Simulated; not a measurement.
# NiPt (P4/mmm): equation of state

Aim: energy against volume of NiPt in PBEsol, for its equilibrium volume and stiffness.

Everything below comes from runs of the program. Logs are shortened: lines on timing, memory, paths and dates and some standing lists are left out, and cuts for length are marked.

## 1. The structure

It takes space group P4/mmm (No. 123, tetragonal). Conventional cell: a = 2.710 Å, b = 2.710 Å, c = 3.578 Å, α = 90.00°, β = 90.00°, γ = 90.00°. Pt (site symmetry 4/mmm) has 8 Ni at 2.62 Å and 4 Pt at 2.71 Å as nearest neighbours. Around Ni (site symmetry 4/mmm) lie 8 Pt at 2.62 Å and 4 Ni at 2.71 Å.

The cell comes from a database or a generator and needn't be the stable form of this composition.

## 2. Single point, PBEsol, collinear spin, ferromagnetic start, 12.35 Å³/atom (volume scaled by 0.94)

input.yaml

```yaml
crystal:
  lattice:
    - [2.6546193778, 0.0, 0.0]
    - [0.0, 2.6546193778, 0.0]
    - [0.0, 0.0, 3.5052725645]
  atoms:
    - { symbol: Pt, position: [0.0, 0.0, 0.0] }
    - { symbol: Ni, position: [0.5, 0.5, 0.5], spin: 1.0 }
hamiltonian:
  xc: pbesol
  pseudopotentials: { kind: paw }
magnetization:
  spin_polarized: true
kpoints:
  mp_grid: { grid: [10, 10, 8] }
scf:
  occupations: { method: fermi_dirac, width: 0.05 }
output:
  forces: true
  stress: true
  eigenvalues: true
```

Potentials or basis: built-in PAW.

The run is started by

```console
dft run input.yaml --threads 2 --pin off --max-ram 5632MiB --backend cpu --events-out ev --progress --plain --runs-dir out
```

Output:

```text
Warning: RAYON_NUM_THREADS=2 ignored (pool sized by the plan → 2); use --threads N
Engine: dft, aarch64-unknown-linux-gnu
Pseudopotentials: kind: paw
Pseudopotential: Pt, paw, valence charge 18, recommended cutoff 420 eV (normal), Pt.paw
Pseudopotential: Ni, paw, valence charge 18, recommended cutoff 420 eV (normal), Ni.paw
Functional definition: PBEsol
  exchange = pbesol_x
  correlation = pbesol_c
Crystal: 2 atoms, lattice volume = 24.702 Å³
Basis set: ecut = 420 eV, 503 PW (Γ), exchange–correlation on 36×36×48 points (8 copies of the dense FFT grid, shifted against one another)
Bands: 23, of which v1, the nominal top of the filled ones, is band 18 counted from 1 (17 counted from 0)
Symmetry: 16 space group operations
Space group: P4/mmm (ITA 123), of the structure as read, at distance tolerance 2.9e-5 Å
Magnetic group: BNS 123.339 (UNI 999), of the structure as read, at distance tolerance 2.9e-5 Å
k-points: 105 of 800
Non-local potential: Pt, projectors of the file, l = 0: 3, l = 1: 2, l = 2: 2, l = 3: 1
Non-local potential: Ni, projectors of the file, l = 0: 3, l = 1: 2, l = 2: 3, l = 3: 1
PAW form: soft (Blöchl's): semilocal exchange-correlation on the pseudo side does not see the compensation charge
PAW frozen core: Pt, regenerated for the run's functional, and the local potential with it (the file was generated under x = pbe(κ = 0.804, μ = 0.2195149727645171), c = pbe(β = 0.06672455060314922))
PAW frozen core: Ni, regenerated for the run's functional, and the local potential with it (the file was generated under x = pbe(κ = 0.804, μ = 0.2195149727645171), c = pbe(β = 0.06672455060314922))
PAW one-centre angular grid: Pt, 590 points (default); XC on 64 Gauss nodes
PAW one-centre angular grid: Ni, 590 points (default); XC on 64 Gauss nodes
Initial density: superposition of atomic densities (chi_scale 0.1, normalization cell)
Starting moments: Σ|m| = 1 μB on 1 of 2 sites
Initial wavefunctions: pseudopotential atomic-orbital guess
Functional: x = pbesol(κ = 0.804, μ = 0.12345679012345678), c = pbesol(β = 0.046)
SCF iter   1: F=—  HF=-18188.138976 eV  |F-HF|=—  |Δ(HF+E_count)|=         —  Δρ=9.01e-2 (↑6.88e-2 ↓9.01e-2)  dr2=4.76e0  dr2_m=6.26e-1  M=0.505 μB ∫|m|=0.520 μB  β_m=0.30  ethr=3.10e-3  ⟨swp⟩=5.4  Hψ=18407  notcnv=0
Mixer restart at iter 1: flushing history
preconditioner: auto → none  [metal: Δε(μ)=0.012 eV  Ē_g=10.327 eV  σ=0.050 eV  W_gap=0.06  n_scr=6 (ndim 8)  ℏωp=33.4 eV  f_vac=0.000  D(μ)=3.34/eV (n_scr^D=48)  sad-step TF]
SCF iter   2: F=—  HF=-18188.355627 eV  |F-HF|=—  |Δ(HF+E_count)|=   2.17e-1  Δρ=6.59e-2 (↑4.24e-2 ↓6.59e-2)  dr2=2.21e0  dr2_m=3.34e-1  M=0.505 μB ∫|m|=0.525 μB  β_m=0.61  ethr=3.10e-3  ⟨swp⟩=2.0  Hψ=7391  notcnv=0  defer=41
SCF iter   3: F=—  HF=-18189.161757 eV  |F-HF|=—  |Δ(HF+E_count)|=   8.06e-1  Δρ=8.39e-2 (↑2.01e-2 ↓8.39e-2)  dr2=1.41e0  dr2_m=4.23e-1  M=1.041 μB ∫|m|=1.081 μB  β_m=0.44  ethr=3.10e-3  ⟨swp⟩=3.2  Hψ=9133  notcnv=0  defer=43
[... 8 lines left out ...]
SCF iter  11: F=—  HF=-18188.936825 eV  |F-HF|=—  |Δ(HF+E_count)|=   3.83e-4  Δρ=2.76e-4 (↑1.91e-4 ↓2.76e-4)  dr2=3.48e-5  dr2_m=6.87e-6  M=0.970 μB ∫|m|=1.031 μB  β_m=0.64  ethr=8.02e-8  ⟨swp⟩=2.2  Hψ=8111  notcnv=0  defer=56
SCF iter  12: F=—  HF=-18188.936850 eV  |F-HF|=—  |Δ(HF+E_count)|=   2.46e-5  Δρ=2.29e-4 (↑1.33e-4 ↓2.29e-4)  dr2=6.39e-6  dr2_m=6.68e-6  M=0.968 μB ∫|m|=1.029 μB  β_m=0.76  ethr=8.02e-8  ⟨swp⟩=2.0  Hψ=6884  notcnv=0  defer=56
SCF iter  13: F=—  HF=-18188.936851 eV  |F-HF|=—  |Δ(HF+E_count)|=   1.39e-6  Δρ=3.95e-5 (↑1.97e-5 ↓3.95e-5)  dr2=3.67e-7  dr2_m=1.29e-7  M=0.967 μB ∫|m|=1.028 μB  β_m=0.86  ethr=1.77e-8  ⟨swp⟩=2.1  Hψ=6299  notcnv=0  defer=56
SCF iter  14: F=—  HF=-18188.936851 eV  |F-HF|=—  |Δ(HF+E_count)|=   1.90e-8  Δρ=3.88e-6 (↑3.57e-6 ↓3.88e-6)  dr2=1.70e-9  dr2_m=2.91e-9  M=0.967 μB ∫|m|=1.028 μB  β_m=0.80  ethr=1.02e-9  ⟨swp⟩=2.3  Hψ=6630  notcnv=0  defer=56
SCF iter  15: F=-18188.936851 eV  HF=-18188.936851 eV  |F-HF|=2.40e-10  |Δ(HF+E_count)|=  4.47e-10  Δρ=1.07e-6 (↑1.07e-6 ↓6.43e-7)  dr2=2.82e-10  dr2_m=1.19e-10  M=0.967 μB ∫|m|=1.028 μB  ethr=4.72e-12  ⟨swp⟩=2.9  Hψ=15159  notcnv=0
SCF 1 converged in 15 iterations: F = -18188.936851 eV  dr2 = 2.82e-10
SCF converged after 15 iterations
Magnetization: 0.9674 μB (18.4837 up, 17.5163 down)
Absolute magnetization: 1.0286 μB (∫|ρ↑−ρ↓|, with the PAW one-centre terms)
Spin contamination: 0.0072 ħ² per cell (⟨S²⟩ above its minimum at these occupations)
Per-site moments (μB) at R_I (Å): [(0.32339309625924006, 1.0593491485524484), (0.6651250679698119, 1.0593491485524484)]
Free energy (F): -18188.936851 eV
Harris-Foulkes:  -18188.936851 eV  (|F-HF|=2.40e-10)
Internal energy: -18188.910706 eV  (E = F + TS)
E sigma→0 (E₀):  -18188.923778 eV
Entropy (-TS):   -0.026145 eV (-13.072 meV/atom)
Fermi energy:    22.398382 eV
--- Per-component energies (eV) ---
  E_band       = -358.110146
  E_kinetic    = 923.590754
  E_local      = -4839.289021  (includes V_loc(G=0)·N_el)
  E_nonlocal   = 840.824814
  E_hartree    = 1973.568093
  E_xc         = -346.345986
  E_vxc        = -413.761774  (∫ρ·V_xc dr)
  E_paw        = -10912.422340  (= ΣΔE_a)
  E_vpaw       = -816.612188  (= ΣTr[D̂ρ^β])
  E_aug_tail   = 0.000662  (compensation charges beyond the density's cutoff)
  E_ewald      = -5829.321951
  E_core_change = 0.484270  (= ΣΔE_core)
  E_smearing   = -0.026145  (= −TS)
  E_closure    = -0.000000  (closes the sum)
  Σ components = -18188.936851   (vs F -18188.936851, Δ=0.00e0)
--- Forces (eV/Å), atoms counted from 1 ---
  atom   1  Pt    -0.00000000    -0.00000000     0.00000000
  atom   2  Ni     0.00000000     0.00000000     0.00000000
  max |Σ_I F_I| component: 1.22e-29 eV/Å
--- Stress (GPa, compression-positive) ---
       11.111504       0.000000       0.000000
        0.000000      11.111504       0.000000
        0.000000       0.000000      10.277815
  P = ⅓ Tr σ = 10.8336 GPa (108.336 kbar)
--- Band table (eV; the first three rows and the last of 210) ---
  k-point 0 ↑: bands = ["-80.8741", "-76.4105", "-41.4668", "-41.3597", "-41.3597", "-30.5692", "-30.4557", "-30.4557", "12.0639", "15.7252", "15.7802", "19.0595", "19.0595", "20.0168", "20.6385", "21.2667", "22.2584", "22.4067", "22.4067", "25.3725", "33.9477", "34.3709", "34.3709"]
  k-point 1 ↑: bands = ["-80.8740", "-76.4105", "-41.4668", "-41.3596", "-41.3596", "-30.5722", "-30.4558", "-30.4558", "12.2835", "15.7842", "15.8757", "19.1374", "19.1374", "19.9204", "20.6881", "21.1766", "22.1913", "22.1913", "22.2001", "24.3958", "34.8452", "34.8452", "35.1448"]
  k-point 2 ↑: bands = ["-80.8739", "-76.4105", "-41.4666", "-41.3595", "-41.3595", "-30.5796", "-30.4559", "-30.4559", "12.8937", "15.9379", "16.1189", "19.3711", "19.3711", "19.6773", "20.8269", "20.9323", "21.6502", "21.6502", "22.0405", "22.4794", "36.1404", "36.1404", "37.4954"]
  k-point 104 ↓: bands = ["-80.0494", "-76.1764", "-40.6452", "-40.6274", "-40.6274", "-30.5891", "-30.5891", "-30.2701", "15.8633", "17.2049", "17.2049", "19.3710", "19.9435", "19.9435", "21.1492", "21.4217", "22.3678", "23.5794", "30.0387", "30.0881", "30.0881", "31.4580", "32.0117"]
```

Run time: 8.1 s. Hardware: 2 threads of Arm Neoverse V1, shared host; peak memory 0.39 GiB.

What came out:

```yaml
Free_energy: -18188.9369 eV
Pressure: 10.8 GPa
Band_gap_on_the_k_mesh: none (metal or under the smearing width)
Net_moment: 0.97 μB per cell
Absolute_moment: 1.03 μB per cell
Site_moments: Pt +0.32; Ni +0.67 μB
```

Caveat: the PAW data sets come from PBE, with cores solved anew for the run's functional, which leaves a small shift of forces and pressure.

## 3. Single point, PBEsol, collinear spin, ferromagnetic start, 12.61 Å³/atom (volume scaled by 0.96)

Edit input.yaml of step 2 so:

```diff
@@ -2,5 +2,5 @@
   lattice:
-    - [2.6546193778, 0.0, 0.0]
-    - [0.0, 2.6546193778, 0.0]
-    - [0.0, 0.0, 3.5052725645]
+    - [2.6733144964, 0.0, 0.0]
+    - [0.0, 2.6733144964, 0.0]
+    - [0.0, 0.0, 3.5299583959]
   atoms:
```

Potentials or basis: built-in PAW.

The run is started by

```console
dft run input.yaml --threads 2 --pin off --max-ram 5632MiB --backend cpu --events-out ev --progress --plain --runs-dir out
```

Wall time 7.2 s (2 threads of Arm Neoverse V1, shared host); peak memory 0.39 GiB.

The run converged. Its results:

- Free energy: -18188.9623 eV
- Pressure: 4.8 GPa
- Band gap on the k mesh: none (metal or under the smearing width)
- Net moment: 1.03 μB per cell
- Absolute moment: 1.10 μB per cell
- Site moments: Pt +0.34; Ni +0.71 μB

Caveat: the PAW data sets come from PBE, with cores solved anew for the run's functional, which leaves a small shift of forces and pressure.

## 4. Single point, PBEsol, collinear spin, ferromagnetic start, 12.88 Å³/atom (volume scaled by 0.98)

Edit input.yaml of step 3 so:

```diff
@@ -2,5 +2,5 @@
   lattice:
-    - [2.6733144964, 0.0, 0.0]
-    - [0.0, 2.6733144964, 0.0]
-    - [0.0, 0.0, 3.5299583959]
+    - [2.6917517307, 0.0, 0.0]
+    - [0.0, 2.6917517307, 0.0]
+    - [0.0, 0.0, 3.5543037059]
   atoms:
```

The run is started by

```console
dft run input.yaml --threads 2 --pin off --max-ram 5632MiB --backend cpu --events-out ev --progress --plain --runs-dir out
```

Wall time 8.1 s (2 threads of Arm Neoverse V1, shared host); peak memory 0.39 GiB.

Results (log left out):

| Quantity | Value |
| --- | --- |
| Free energy | -18188.9691 eV |
| Pressure | -0.6 GPa |
| Band gap on the k mesh | none (metal or under the smearing width) |
| Net moment | 1.07 μB per cell |
| Absolute moment | 1.14 μB per cell |
| Site moments | Pt +0.36; Ni +0.74 μB |

Caveat: the PAW data sets come from PBE, with cores solved anew for the run's functional, which leaves a small shift of forces and pressure.

## 5. Single point, PBEsol, collinear spin, ferromagnetic start, 13.14 Å³/atom

Edit input.yaml of step 4 so:

```diff
@@ -2,5 +2,5 @@
   lattice:
-    - [2.6917517307, 0.0, 0.0]
-    - [0.0, 2.6917517307, 0.0]
-    - [0.0, 0.0, 3.5543037059]
+    - [2.7099397941, 0.0, 0.0]
+    - [0.0, 2.7099397941, 0.0]
+    - [0.0, 0.0, 3.57832]
   atoms:
```

The run is started by

```console
dft run input.yaml --threads 2 --pin off --max-ram 5632MiB --backend cpu --events-out ev --progress --plain --runs-dir out
```

Wall time 7.8 s (2 threads of Arm Neoverse V1, shared host); peak memory 0.4 GiB.

Results (log left out):

- Free energy: -18188.9591 eV
- Pressure: -5.4 GPa
- Band gap on the k mesh: none (metal or under the smearing width)
- Net moment: 1.10 μB per cell
- Absolute moment: 1.18 μB per cell
- Site moments: Pt +0.36; Ni +0.76 μB

Caveat: the PAW data sets come from PBE, with cores solved anew for the run's functional, which leaves a small shift of forces and pressure.

## 6. Single point, PBEsol, collinear spin, ferromagnetic start, 13.40 Å³/atom (volume scaled by 1.02)

Edit input.yaml of step 5 so:

```diff
@@ -2,5 +2,5 @@
   lattice:
-    - [2.7099397941, 0.0, 0.0]
-    - [0.0, 2.7099397941, 0.0]
-    - [0.0, 0.0, 3.57832]
+    - [2.7278869383, 0.0, 0.0]
+    - [0.0, 2.7278869383, 0.0]
+    - [0.0, 0.0, 3.6020181741]
   atoms:
```

Potentials or basis: built-in PAW.

The run is started by

```console
dft run input.yaml --threads 2 --pin off --max-ram 5632MiB --backend cpu --events-out ev --progress --plain --runs-dir out
```

Run time: 7.8 s. Hardware: 2 threads of Arm Neoverse V1, shared host; peak memory 0.4 GiB.

It converged, with:

```
Free energy            : -18188.9343 eV
Pressure               : -9.6 GPa
Band gap on the k mesh : none (metal or under the smearing width)
Net moment             : 1.12 μB per cell
Absolute moment        : 1.20 μB per cell
Site moments           : Pt +0.37; Ni +0.78 μB
```

Caveat: the PAW data sets come from PBE, with cores solved anew for the run's functional, which leaves a small shift of forces and pressure.

## 7. Single point, PBEsol, collinear spin, ferromagnetic start, 13.66 Å³/atom (volume scaled by 1.04)

Edit input.yaml of step 6 so:

```diff
@@ -2,5 +2,5 @@
   lattice:
-    - [2.7278869383, 0.0, 0.0]
-    - [0.0, 2.7278869383, 0.0]
-    - [0.0, 0.0, 3.6020181741]
+    - [2.7456009862, 0.0, 0.0]
+    - [0.0, 2.7456009862, 0.0]
+    - [0.0, 0.0, 3.6254085579]
   atoms:
```

The run is started by

```console
dft run input.yaml --threads 2 --pin off --max-ram 5632MiB --backend cpu --events-out ev --progress --plain --runs-dir out
```

It took 8.8 s on 2 threads of Arm Neoverse V1, shared host; peak memory 0.4 GiB.

The run converged. Its results:

| Property | Result |
| --- | --- |
| Free energy | -18188.8965 eV |
| Pressure | -13.4 GPa |
| Band gap on the k mesh | none (metal or under the smearing width) |
| Net moment | 1.13 μB per cell |
| Absolute moment | 1.22 μB per cell |
| Site moments | Pt +0.37; Ni +0.80 μB |

Caveat: the PAW data sets come from PBE, with cores solved anew for the run's functional, which leaves a small shift of forces and pressure.

(Continued in part 2 of 2.)
